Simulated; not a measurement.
# La2GeO5: do the settings matter for the field gradients?

This input was run with an electronic-structure code:

```yaml
crystal:
  lattice:
    - [9.6080553898, 0.0, 0.0]
    - [0.0, 7.47272249, 0.0]
    - [-2.1248247488, 0.0, 6.7760518912]
  atoms:
    - { symbol: La, position: [0.38246991, 0.64463916, 0.08357122] }
    - { symbol: La, position: [0.38246991, 0.85536084, 0.58357122] }
    - { symbol: La, position: [0.9782943, 0.37522576, 0.76528353] }
    - { symbol: La, position: [0.61753009, 0.35536084, 0.91642878] }
    - { symbol: La, position: [0.9782943, 0.12477424, 0.26528353] }
    - { symbol: La, position: [0.0217057, 0.62477424, 0.23471647] }
    - { symbol: La, position: [0.61753009, 0.14463916, 0.41642878] }
    - { symbol: La, position: [0.0217057, 0.87522576, 0.73471647] }
    - { symbol: Ge, position: [0.29802105, 0.41167992, 0.54017748] }
    - { symbol: Ge, position: [0.29802105, 0.08832008, 0.04017748] }
    - { symbol: Ge, position: [0.70197895, 0.91167992, 0.95982252] }
    - { symbol: Ge, position: [0.70197895, 0.58832008, 0.45982252] }
    - { symbol: O, position: [0.59189279, 0.7727497, 0.44728251] }
    - { symbol: O, position: [0.11016937, 0.1376436, 0.99031524] }
    - { symbol: O, position: [0.88983063, 0.8623564, 0.00968476] }
    - { symbol: O, position: [0.88624882, 0.12119851, 0.55099419] }
    - { symbol: O, position: [0.40810721, 0.2272503, 0.55271749] }
    - { symbol: O, position: [0.11016937, 0.3623564, 0.49031524] }
    - { symbol: O, position: [0.63072799, 0.04505548, 0.75006801] }
    - { symbol: O, position: [0.11375118, 0.87880149, 0.44900581] }
    - { symbol: O, position: [0.36927201, 0.54505548, 0.74993199] }
    - { symbol: O, position: [0.29132708, 0.92360201, 0.85574334] }
    - { symbol: O, position: [0.40810721, 0.2727497, 0.05271749] }
    - { symbol: O, position: [0.88624882, 0.37880149, 0.05099419] }
    - { symbol: O, position: [0.63072799, 0.45494452, 0.25006801] }
    - { symbol: O, position: [0.59189279, 0.7272503, 0.94728251] }
    - { symbol: O, position: [0.36927201, 0.95494452, 0.24993199] }
    - { symbol: O, position: [0.11375118, 0.62119851, 0.94900581] }
    - { symbol: O, position: [0.70867292, 0.07639799, 0.14425666] }
    - { symbol: O, position: [0.70867292, 0.42360201, 0.64425666] }
    - { symbol: O, position: [0.88983063, 0.6376436, 0.50968476] }
    - { symbol: O, position: [0.29132708, 0.57639799, 0.35574334] }
kpoints:
  mp_grid: { grid: [3, 3, 4] }
scf:
  occupations: { method: fermi_dirac, width: 0.02 }
hamiltonian:
  xc: pbe
  pseudopotentials: { kind: paw }
  hubbard: { sites: [{ species: La, l: f, u_eff: 6.0 }], double_counting: fll }
output:
  forces: true
  stress: true
  populations: true
  efg:
    quadrupole_moments_barn: { La: 0.206, Ge: -0.196, O: -0.02558 }
    contact_densities: true
```

It converged. Of its output the block on the nuclei alone is shown, without the SCF iterations, energies, forces and stress (one atom of each set):

```
--- PAW observables at the nuclei: V_zz in 10²¹ V/m², potentials from the cell's mean, atoms counted from 1 ---
  atom   1  La V_zz =   -12.784142   η = 0.6635   by run symmetry: allowed   C_q = -63.6786 MHz
            electrostatic potential = -9874.636586 V   contact ρ = 2247081.755617 e/Å³
  atom   3  La V_zz =   -14.239835   η = 0.5997   by run symmetry: allowed   C_q = -70.9294 MHz
            electrostatic potential = -9875.027212 V   contact ρ = 2247083.709956 e/Å³
  atom   9  Ge V_zz =    +6.685058   η = 0.8239   by run symmetry: allowed   C_q = -31.6822 MHz
            electrostatic potential = -4324.010374 V   contact ρ = 210215.333365 e/Å³
  atom  13  O  V_zz =    +9.126132   η = 0.1310   by run symmetry: allowed   C_q = -5.6447 MHz
            electrostatic potential = -626.511064 V   contact ρ = 2157.787018 e/Å³
  atom  14  O  V_zz =    +7.518487   η = 0.2091   by run symmetry: allowed   C_q = -4.6503 MHz
            electrostatic potential = -626.062975 V   contact ρ = 2157.339530 e/Å³
  atom  16  O  V_zz =    -0.797404   η = 0.2150   by run symmetry: allowed   C_q = +0.4932 MHz
            electrostatic potential = -627.153061 V   contact ρ = 2157.773466 e/Å³
  atom  19  O  V_zz =    +7.506535   η = 0.2389   by run symmetry: allowed   C_q = -4.6430 MHz
            electrostatic potential = -626.453007 V   contact ρ = 2157.359779 e/Å³
  atom  22  O  V_zz =    +7.102296   η = 0.0343   by run symmetry: allowed   C_q = -4.3929 MHz
            electrostatic potential = -626.212699 V   contact ρ = 2157.106027 e/Å³
```

Task: Can these gradients be trusted, and how do they compare with a run on standard settings?

Result: As results of these settings, within the limits told below. Against the standard input the change is `hamiltonian.hubbard`: not typed → {sites: [{species: La, l: f, u_eff: 6.0}], double_counting: fll}. A site carries the number of its first atom; V_zz in 10²¹ V/m².

```csv
site,V_zz standard,η standard,V_zz here,η here
La1,-12.70,0.65,-12.78,0.66
La3,-13.66,0.62,-14.24,0.60
Ge,6.68,0.83,6.69,0.82
O13,9.12,0.12,9.13,0.13
O14,7.50,0.20,7.52,0.21
O16,-0.61,0.07,-0.80,0.22
O19,7.45,0.24,7.51,0.24
O22,7.04,0.03,7.10,0.03
```

The largest change of V_zz is on La3, from -13.66 to -14.24. In per cent, |V_zz| changes by +1 to +4 on La, 0 on Ge, 0 to +31 on O (all sites that start above 0.5). SCF iterations: 8 and 12.

On the reference run: The largest force is 0.4 eV/Å, so the atoms aren't at the calculated equilibrium and relaxing them would move these values. Without spin–orbit coupling (the program notes it for La) the gradients can shift by some per cent, and by up to a factor of two, as the program warns.

Timing: of two timed runs behind this (inputs of 32 atoms), the shorter needed 2.7 min of wall time and the longer 4.4 min, on one thread of Arm Neoverse V2. Launch command: `dft run input.yaml --threads 1 --pin off --max-ram 3072MiB --backend cpu --events-out ev --progress --plain --runs-dir out`. The hosts were shared with other jobs. The program was a development build.
